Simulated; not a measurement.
This guess for ScTaN₂ is about to be relaxed.

```
Sc Ta N
1.0
     2.78781   -1.72495    0.00000
     2.78781    1.72495    0.00000
    -1.24746    0.00000    6.66514
Sc Ta N
1 1 2
Direct
  0.00000 0.00000 0.50000
  0.50000 0.50000 0.00000
  0.50000 0.50000 0.50000
  0.00000 0.00000 0.00000
```

Method: DFT PBE, scalar-relativistic, plane waves, PAW. Cutoff 420 eV, Gaussian smearing, Γ-centred meshes. Cell and atoms relax first on a coarse mesh and then on a finer one. In between, the cell is made exact in the group found at 0.06 Å. In metals the finer mesh still leaves noise of several meV/atom or more. The steps can't lower the symmetry of their start. No spin polarisation in the relaxation; trial moments died out in a coarse test.

A guess keeps its type if space group and coordination stay and the shape of the cell changes little (axis ratios within about 15 %, angles within 6°); the volume may change.

Q: Does it keep its structure type, or change into something else?

A: It doesn't keep its type. The symmetry goes from C2/m (No. 12) to P4/mmm (No. 123). The volume per atom shrinks by 32.1 %, from 16.0 to 10.9 Å³. The shortest distance goes from 1.72 Å (Sc–N and Ta–N) to 2.20 Å (Sc–N and Ta–N). Counting neighbours within 15 % of an atom's shortest distance, the start has N 2, Sc 2, Ta 2 and the end N 6, Sc 6, Ta 6. In detail, at the end around Sc lie 6 N at 2.20–2.22 Å, 8 Ta at 3.13 Å and 4 Sc at 3.14 Å; Ta has 6 N at 2.20–2.22 Å, 8 Sc at 3.13 Å and 4 Ta at 3.14 Å; around N on its first site lie 2 Ta at 2.20 Å and 4 Sc at 2.22 Å; 1 more site not described.

```cif
data_structure
_symmetry_space_group_name_H-M 'P4/mmm'
_symmetry_Int_Tables_number 123
_cell_length_a 3.1434
_cell_length_b 3.1434
_cell_length_c 4.4058
_cell_angle_alpha 90.000
_cell_angle_beta 90.000
_cell_angle_gamma 90.000
_cell_volume 43.53
loop_
_atom_site_label
_atom_site_type_symbol
_atom_site_symmetry_multiplicity
_atom_site_Wyckoff_symbol
_atom_site_fract_x
_atom_site_fract_y
_atom_site_fract_z
_atom_site_occupancy
Sc1 Sc 1 b 0.00000 0.00000 0.50000 1
Ta1 Ta 1 c 0.50000 0.50000 0.00000 1
N1 N 1 d 0.50000 0.50000 0.50000 1
N2 N 1 a 0.00000 0.00000 0.00000 1
```

The last run used a 14×14×10 mesh (in the run's order of axes) for its 4-atom cell and Gaussian smearing of 0.10 eV. Spin–orbit coupling, which can matter for Ta, is left out. A structure relaxed within its symmetry needn't be a true minimum. Another cell of ScTaN2 relaxed alike, in P6_3/mmc (a Materials Project cell), lies 163 meV/atom lower, so this cell isn't the stable form at this level.

Wall time of the runs, where recorded: PBE single point (3 runs, 4 atoms), 3.6 to 18 s each; PBE cell relaxation (3 runs, 4 to 8 atoms), 60 to 97 s each. They ran on one thread of Arm Neoverse V2. Launch command: `dft run input.yaml --threads 1 --pin off --max-ram 2560MiB --backend cpu --events-out ev --progress --plain --runs-dir out`. The times give a sense of scale, and aren't a controlled comparison. The hosts were shared, and the program was a development build.
